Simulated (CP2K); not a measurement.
Ru:

```
CELL_PARAMETERS angstrom
2.70580 0.00000 0.00000
-1.35290 2.34329 0.00000
0.00000 0.00000 4.28190
ATOMIC_POSITIONS crystal
Ru 0.66667 0.33333 0.75000
Ru 0.33333 0.66667 0.25000
```

Base run:

| Quantity | Value |
| --- | --- |
| Program | CP2K 2026.2 |
| Functional | vdW-DF2 |
| Potentials or basis | POTENTIAL_UZH Ru GTH-PBE-q16; TZVP-MOLOPT-PBE-GTH basis |
| Density cutoff | 9184 eV |
| k mesh | 11 × 11 × 6 |
| Occupations | fermi-dirac, width 0.05 eV |
| Spin | no spin polarisation |

Its results: band gap on the k mesh none (metal or under the smearing width); pressure 30.9 GPa.

Problem. The run is repeated on the same cell with these changes: functional from vdW-DF2 to LDA. What comes out?

Solution. Band gap on the k mesh none (metal or under the smearing width); pressure -7.9 GPa.

Caveats: the potentials were made for another functional, which shifts forces and pressure; the basis of atomic orbitals isn't converged, which shifts pressures, moduli and gaps; the pressure on the cell as given is tens of GPa (some runs).

Wall times with 2 atoms in the input: LDA band structure, 84 s; vdW-DF2 band structure, 86 s. They ran on one thread of Arm Neoverse V2. Launch command: `OMP_NUM_THREADS=1 cp2k.psmp -i ru_bands.inp -o ru_bands.out`. This isn't a like-for-like benchmark. The hosts were shared with other jobs.
